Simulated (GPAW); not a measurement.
# GaAs (F-43m) in GPAW: notebook

The runs below take GaAs through relaxation of cell and atoms, single point, with BLYP, PBE.

Program: GPAW 26.7.0. These are calculated values, not measurements. Logs are shortened: lines on timing, memory, paths and dates and some standing lists are left out, and cuts for length are marked. The log counts tension as positive stress, the text compression.

**What was measured.**

From “Evidence of valence band perturbations in GaAsN/GaAs(001): A combined variable-angle spectroscopic ellipsometry and modulated photoreflectance investigation”, 2008, arxiv:0805.2212, for a bulk crystal of GaAs at 300 K: band gap 1.412 ± 0.01 eV (direct).

The results are compared with them further down.

**1. The crystal as given**

The structure is cubic, space group F-43m (No. 216). The conventional cell has a = 5.654 Å, b = 5.654 Å, c = 5.654 Å, α = 90.00°, β = 90.00°, γ = 90.00°. Around As (site symmetry -43m) lie 4 Ga at 2.45 Å. Ga (site symmetry -43m) has 4 As at 2.45 Å as nearest neighbours.

**2. Relaxation of cell and atoms, BLYP, target pressure 1 GPa, at which the enthalpy is minimised**

Contents of run.py:

```python
from ase import Atoms
from ase.filters import FrechetCellFilter
from ase.io import write
from ase.optimize import LBFGS
from ase.units import GPa
from gpaw import GPAW, PW, setup_paths

setup_paths.insert(0, '.')

atoms = Atoms(['As', 'Ga'],
              cell=[[0.0, 2.82685, 2.82685],
                    [2.82685, 0.0, 2.82685],
                    [2.82685, 2.82685, 0.0]],
              scaled_positions=[[0.75, 0.75, 0.75],
                                [0.0, 0.0, 0.0]],
              pbc=True)

calc = GPAW(mode=PW(600),
            xc='BLYP',
            kpts={'size': (8, 8, 8), 'gamma': True},
            occupations={'name': 'fermi-dirac', 'width': 0.05},
            nbands=11,
            convergence={'density': 1e-05, 'forces': 0.0001},
            eigensolver='davidson',
            maxiter=150,
            txt='gpaw.txt')
atoms.calc = calc
opt = LBFGS(FrechetCellFilter(atoms, scalar_pressure=1 * GPa), trajectory='relax.traj', logfile='-')
done = opt.run(fmax=0.01, steps=60)
calc.write('gs.gpw')
write('result.traj', atoms)
print('Converged:', done)
print('Cell:', atoms.cell.cellpar().round(4))
print('Volume:', round(atoms.get_volume(), 4))
print(atoms.get_scaled_positions().round(5))
```

Potentials or basis: PAW data sets generated in the run's folder for this functional, pw.

Launch:

```
$ gpaw-setup -f BLYP As Ga
$ OMP_NUM_THREADS=1 python run.py
```

gpaw.txt:

```text
__  _  _
 | _ |_)|_||  |
 |__||  | ||/\| - 26.7.0

Input parameters:
  mode=PW(ecut=600.0),
  convergence={'density': 1e-05, 'forces': 0.0001},
  eigensolver=Davidson(niter=2),
  kpts=MonkhorstPack(size=(8, 8, 8), gamma=True),
  maxiter=150,
  nbands=11,
  occupations=Occupations(name='fermi-dirac', width=0.05),
  xc=XC(name='BLYP')

Diagonalizing LCAO Hamiltonian
Converting LCAO to pw mode

                    As

       Ga

Atoms  # Å, Bohr magnetons
|   | symbol |        x |        y |        z |    initial magnetic moments |
|---|--------|----------|----------|----------|-----------------------------|
| 0 |     As | 4.240275 | 4.240275 | 4.240275 | ( 0.0000,  0.0000,  0.0000) |
| 1 |     Ga | 0.000000 | 0.000000 | 0.000000 | ( 0.0000,  0.0000,  0.0000) |

Unit cell  # Å
| periodic |        x |        y |        z |  lengths |    angles |
|----------|----------|----------|----------|----------|-----------|
|      yes | 0.000000 | 2.826850 | 2.826850 | 3.997770 | 60.000000 |
|      yes | 2.826850 | 0.000000 | 2.826850 | 3.997770 | 60.000000 |
|      yes | 2.826850 | 2.826850 | 0.000000 | 3.997770 | 60.000000 |

Number of symmetries: 24
Symmetry operations  # r_c * U_cc + t_c -> r_c
|    | kind |            matrix            |
|----|------|------------------------------|
|  0 |  E   |  1, 0, 0,  0, 1, 0,  0, 0, 1 |
|  1 |  σ   |  1, 0, 0,  0, 0, 1,  0, 1, 0 |
|  2 |  σ   |  1, 0,-1,  0, 1,-1,  0, 0,-1 |
|  3 |  C3  |  1, 0,-1,  0, 0,-1,  0, 1,-1 |
|  4 |  C3  |  1,-1, 0,  0,-1, 1,  0,-1, 0 |
|  5 |  σ   |  1,-1, 0,  0,-1, 0,  0,-1, 1 |
|  6 |  σ   |  0, 1, 0,  1, 0, 0,  0, 0, 1 |
|  7 |  C3  |  0, 1, 0,  0, 0, 1,  1, 0, 0 |
|  8 |  C2  |  0, 1,-1,  1, 0,-1,  0, 0,-1 |
[... 148 lines left out ...]
SCF iterations
|iter     | |      energy | eigst |  dens |force |
|---------|-|-------------|-------|-------|------|
|iter:   1| |   -6.986131 | -0.53 |       |      |
|iter:   2| |   -6.961664 | -2.74 | -0.86 |      |
|iter:   3| |   -6.847762 | -2.07 | -0.89 |      |
|iter:   4| |   -6.848015 | -3.85 | -1.52 |      |
|iter:   5| |   -6.848146c| -4.70 | -1.96 |      |
|iter:   6| |   -6.848138c| -5.57 | -2.78 |      |
|iter:   7| |   -6.848139c| -7.22 | -3.64 |      |
|iter:   8| |   -6.848139c| -8.45c| -4.02 |      |
|iter:   9| |   -6.848139c| -9.73c| -5.11c|      |
|iter:  10| |   -6.848139c|-10.77c| -5.75c|-16.42c|
[... 19 lines left out ...]
Eigenvalues  # (at kpt = [0.000, 0.000, 0.000])
| band index |      eig [eV] | occ [0-2] |
|------------|---------------|-----------|
|          0 |        -7.398 |     2.000 |
|          1 |         5.323 |     1.985 |
|          2 |         5.323 |     1.985 |
|          3 |         5.323 |     1.985 |
|          4 |         5.754 |     0.047 |
|          5 |         9.136 |     0.000 |
|          6 |         9.136 |     0.000 |
|          7 |         9.136 |     0.000 |
|          8 |        13.201 |     0.000 |
|          9 |        15.563 |     0.000 |
|         10 |        16.261 |     0.000 |

Gap: 0.431 eV
Transition (v -> c):
  (s=0, k=0, n=3, [0.00, 0.00, 0.00]) -> (s=0, k=0, n=4, [0.00, 0.00, 0.00])
No difference between direct/indirect transitions

Stress tensor  # eV/Ang^3
|         x |         y |         z |
|-----------|-----------|-----------|
| -0.048139 |  0.000000 |  0.000000 |
|  0.000000 | -0.048139 |  0.000000 |
|  0.000000 |  0.000000 | -0.048139 |

Forces  # eV/Ang
|        x |       y |       z |
|----------|---------|---------|
| -0.00000 | 0.00000 | 0.00000 |  # As   0
| -0.00000 | 0.00000 | 0.00000 |  # Ga   1

Interpolating wave functions to new cell

                    As

       Ga

Atoms  # Å, Bohr magnetons
|   | symbol |         x |        y |        z |    initial magnetic moments |
|---|--------|-----------|----------|----------|-----------------------------|
| 0 |     As |  4.269038 | 4.269038 | 4.269038 | ( 0.0000,  0.0000,  0.0000) |
| 1 |     Ga | -0.000000 | 0.000000 | 0.000000 | ( 0.0000,  0.0000,  0.0000) |

Unit cell  # Å
| periodic |        x |        y |        z |  lengths |    angles |
|----------|----------|----------|----------|----------|-----------|
|      yes | 0.000000 | 2.846025 | 2.846025 | 4.024887 | 60.000000 |
|      yes | 2.846025 | 0.000000 | 2.846025 | 4.024887 | 60.000000 |
|      yes | 2.846025 | 2.846025 | 0.000000 | 4.024887 | 60.000000 |

Number of symmetries: 24
Symmetry operations  # r_c * U_cc + t_c -> r_c
|    | kind |            matrix            |
|----|------|------------------------------|
|  0 |  E   |  1, 0, 0,  0, 1, 0,  0, 0, 1 |
|  1 |  σ   |  1, 0, 0,  0, 0, 1,  0, 1, 0 |
|  2 |  σ   |  1, 0,-1,  0, 1,-1,  0, 0,-1 |
|  3 |  C3  |  1, 0,-1,  0, 0,-1,  0, 1,-1 |
|  4 |  C3  |  1,-1, 0,  0,-1, 1,  0,-1, 0 |
|  5 |  σ   |  1,-1, 0,  0,-1, 0,  0,-1, 1 |
|  6 |  σ   |  0, 1, 0,  1, 0, 0,  0, 0, 1 |
|  7 |  C3  |  0, 1, 0,  0, 0, 1,  1, 0, 0 |
|  8 |  C2  |  0, 1,-1,  1, 0,-1,  0, 0,-1 |
[... 180 lines left out ...]
Eigenvalues  # (at kpt = [0.000, 0.000, 0.000])
| band index |      eig [eV] | occ [0-2] |
|------------|---------------|-----------|
|          0 |        -7.467 |     2.000 |
|          1 |         5.113 |     1.933 |
|          2 |         5.113 |     1.933 |
|          3 |         5.113 |     1.933 |
|          4 |         5.386 |     0.218 |
|          5 |         8.916 |     0.000 |
|          6 |         8.916 |     0.000 |
|          7 |         8.916 |     0.000 |
|          8 |        12.921 |     0.000 |
|          9 |        15.300 |     0.000 |
|         10 |        15.300 |     0.000 |

Gap: 0.273 eV
Transition (v -> c):
  (s=0, k=0, n=3, [0.00, 0.00, 0.00]) -> (s=0, k=0, n=4, [0.00, 0.00, 0.00])
No difference between direct/indirect transitions

Stress tensor  # eV/Ang^3
|         x |         y |         z |
|-----------|-----------|-----------|
| -0.037686 |  0.000000 |  0.000000 |
|  0.000000 | -0.037686 |  0.000000 |
|  0.000000 |  0.000000 | -0.037686 |
[... 13 lines left out ...]
Atoms  # Å, Bohr magnetons
|   | symbol |        x |        y |        z |    initial magnetic moments |
|---|--------|----------|----------|----------|-----------------------------|
| 0 |     As | 4.364502 | 4.364502 | 4.364502 | ( 0.0000,  0.0000,  0.0000) |
| 1 |     Ga | 0.000000 | 0.000000 | 0.000000 | ( 0.0000,  0.0000,  0.0000) |

Unit cell  # Å
| periodic |        x |        y |         z |  lengths |    angles |
|----------|----------|----------|-----------|----------|-----------|
|      yes | 0.000000 | 2.909668 |  2.909668 | 4.114892 | 60.000000 |
|      yes | 2.909668 | 0.000000 |  2.909668 | 4.114892 | 60.000000 |
|      yes | 2.909668 | 2.909668 | -0.000000 | 4.114892 | 60.000000 |

Number of symmetries: 24
Symmetry operations  # r_c * U_cc + t_c -> r_c
|    | kind |            matrix            |
|----|------|------------------------------|
|  0 |  E   |  1, 0, 0,  0, 1, 0,  0, 0, 1 |
|  1 |  σ   |  1, 0, 0,  0, 0, 1,  0, 1, 0 |
|  2 |  σ   |  1, 0,-1,  0, 1,-1,  0, 0,-1 |
|  3 |  C3  |  1, 0,-1,  0, 0,-1,  0, 1,-1 |
|  4 |  C3  |  1,-1, 0,  0,-1, 1,  0,-1, 0 |
|  5 |  σ   |  1,-1, 0,  0,-1, 0,  0,-1, 1 |
|  6 |  σ   |  0, 1, 0,  1, 0, 0,  0, 0, 1 |
|  7 |  C3  |  0, 1, 0,  0, 0, 1,  1, 0, 0 |
|  8 |  C2  |  0, 1,-1,  1, 0,-1,  0, 0,-1 |
[... 148 lines left out ...]
SCF iterations
|iter     | |      energy | eigst |  dens |force |
|---------|-|-------------|-------|-------|------|
|iter:   1| |   -7.062705 |       |       |      |
|iter:   2| |   -7.049743 | -3.24 | -1.23 |      |
|iter:   3| |   -6.964387 | -2.43 | -1.26 |      |
|iter:   4| |   -6.960775 | -3.58 | -1.99 |      |
|iter:   5| |   -6.960252 | -4.32 | -2.41 |      |
|iter:   6| |   -6.960220c| -4.98 | -2.83 |      |
|iter:   7| |   -6.960221c| -6.23 | -4.07 |      |
|iter:   8| |   -6.960221c| -7.27 | -4.38 |      |
|iter:   9| |   -6.960221c| -8.34c| -5.07c|      |
|iter:  10| |   -6.960221c| -9.28c| -5.87c|-16.17c|

Converged in 10 steps
Energy contributions relative to reference atoms: (reference = -114409.509573)

Energy contributions:
  Kinetic:          22.904252
  Coulomb:         -20.816539
  Zero:              0.026664
  External:          0.000000
  Xc:               -9.074333
  Entropy:          -0.000530
  Spinorbit:         0.000000
  ----------------------------
  Free energy:      -6.960486
  Extrapolated:     -6.960221
[... 4 lines left out ...]
Eigenvalues  # (at kpt = [0.000, 0.000, 0.000])
| band index |      eig [eV] | occ [0-2] |
|------------|---------------|-----------|
|          0 |        -7.690 |     2.000 |
|          1 |         4.231 |     1.991 |
|          2 |         4.457 |     1.433 |
|          3 |         4.457 |     1.433 |
|          4 |         4.457 |     1.433 |
|          5 |         8.223 |     0.000 |
|          6 |         8.223 |     0.000 |
|          7 |         8.223 |     0.000 |
|          8 |        12.042 |     0.000 |
|          9 |        14.482 |     0.000 |
|         10 |        14.482 |     0.000 |

No gap
No difference between direct/indirect transitions

Stress tensor  # eV/Ang^3
|         x |         y |         z |
|-----------|-----------|-----------|
| -0.009790 |  0.000000 |  0.000000 |
|  0.000000 | -0.009790 | -0.000000 |
|  0.000000 | -0.000000 | -0.009790 |
[... 13 lines left out ...]
Atoms  # Å, Bohr magnetons
|   | symbol |        x |        y |        z |    initial magnetic moments |
|---|--------|----------|----------|----------|-----------------------------|
| 0 |     As | 4.377759 | 4.377759 | 4.377759 | ( 0.0000,  0.0000,  0.0000) |
| 1 |     Ga | 0.000000 | 0.000000 | 0.000000 | ( 0.0000,  0.0000,  0.0000) |

Unit cell  # Å
| periodic |        x |        y |         z |  lengths |    angles |
|----------|----------|----------|-----------|----------|-----------|
|      yes | 0.000000 | 2.918506 |  2.918506 | 4.127391 | 60.000000 |
|      yes | 2.918506 | 0.000000 |  2.918506 | 4.127391 | 60.000000 |
|      yes | 2.918506 | 2.918506 | -0.000000 | 4.127391 | 60.000000 |

Number of symmetries: 24
Symmetry operations  # r_c * U_cc + t_c -> r_c
|    | kind |            matrix            |
|----|------|------------------------------|
|  0 |  E   |  1, 0, 0,  0, 1, 0,  0, 0, 1 |
|  1 |  σ   |  1, 0, 0,  0, 0, 1,  0, 1, 0 |
|  2 |  σ   |  1, 0,-1,  0, 1,-1,  0, 0,-1 |
|  3 |  C3  |  1, 0,-1,  0, 0,-1,  0, 1,-1 |
|  4 |  C3  |  1,-1, 0,  0,-1, 1,  0,-1, 0 |
|  5 |  σ   |  1,-1, 0,  0,-1, 0,  0,-1, 1 |
|  6 |  σ   |  0, 1, 0,  1, 0, 0,  0, 0, 1 |
|  7 |  C3  |  0, 1, 0,  0, 0, 1,  1, 0, 0 |
|  8 |  C2  |  0, 1,-1,  1, 0,-1,  0, 0,-1 |
[... 179 lines left out ...]
Eigenvalues  # (at kpt = [0.000, 0.000, 0.000])
| band index |      eig [eV] | occ [0-2] |
|------------|---------------|-----------|
|          0 |        -7.719 |     2.000 |
|          1 |         4.079 |     1.998 |
|          2 |         4.370 |     1.436 |
|          3 |         4.370 |     1.436 |
|          4 |         4.370 |     1.436 |
|          5 |         8.132 |     0.000 |
|          6 |         8.132 |     0.000 |
|          7 |         8.132 |     0.000 |
|          8 |        11.925 |     0.000 |
|          9 |        14.373 |     0.000 |
|         10 |        14.373 |     0.000 |

No gap
No difference between direct/indirect transitions

Stress tensor  # eV/Ang^3
|         x |         y |         z |
|-----------|-----------|-----------|
| -0.006528 |  0.000000 | -0.000000 |
|  0.000000 | -0.006528 | -0.000000 |
| -0.000000 | -0.000000 | -0.006528 |

Forces  # eV/Ang
|        x |        y |        z |
|----------|----------|----------|
| -0.00000 | -0.00000 | -0.00000 |  # As   0
|  0.00000 | -0.00000 |  0.00000 |  # Ga   1

# Writing to gs.gpw (mode='')
```

Wall time 32 s (1 thread of Arm Neoverse V2, shared host); peak memory 0.19 GiB.

Results:

| Property | Result |
| --- | --- |
| Free energy | -6.9642 eV |
| Relaxed volume | 24.86 Å³/atom |
| Relaxed cell | a = 4.127 Å, b = 4.127 Å, c = 4.127 Å, α = 60.00°, β = 60.00°, γ = 60.00° |
| Space group after relaxing (to 0.05 Å) | F-43m (No. 216) |
| Energy change on relaxing (the enthalpy is what falls) | -57.9 meV/atom |
| Ionic steps | 4 |
| Pressure after relaxing | 1.0 GPa |
| Band gap on the k mesh | none (metal or under the smearing width) |

Step by step:
| step | energy change (eV) | largest force (eV/Å) | pressure (GPa) | volume (Å³) |
| --- | --- | --- | --- | --- |
| 1 | 0.0000 | 0.0000 | 7.71 | 45.18 |
| 2 | -0.0396 | 0.0000 | 6.04 | 46.10 |
| 3 | -0.1121 | 0.0000 | 1.57 | 49.27 |
| 4 | -0.1158 | 0.0000 | 1.05 | 49.72 |

Final structure:
```
As Ga
1.0
     0.00000    2.91851    2.91851
     2.91851    0.00000    2.91851
     2.91851    2.91851    0.00000
As Ga
1 1
Direct
  0.75000 0.75000 0.75000
  0.00000 0.00000 0.00000
```

Levels at points of the mesh, in eV from the Fermi level:
| k point | band 2 | band 3 | band 4 | band 5 | band 6 | band 7 |
| --- | --- | --- | --- | --- | --- | --- |
| (0.00, 0.00, 0.00) | -0.34 | -0.05 | -0.05 | -0.05 | 3.71 | 3.71 |
| (0.50, 0.50, 0.00) | -6.45 | -2.36 | -2.36 | 1.72 | 1.75 | 9.34 |
| (0.50, 0.50, 0.50) | -6.17 | -1.04 | -1.04 | 0.70 | 4.64 | 4.64 |

Caveat: the real-space grid changes only in steps as the cell moves; this crystal is a semiconductor, whose small gap the functional closes, so the metal is an error of the method. BLYP gives volumes clearly too large for solids.

[end of part 1 of 2]
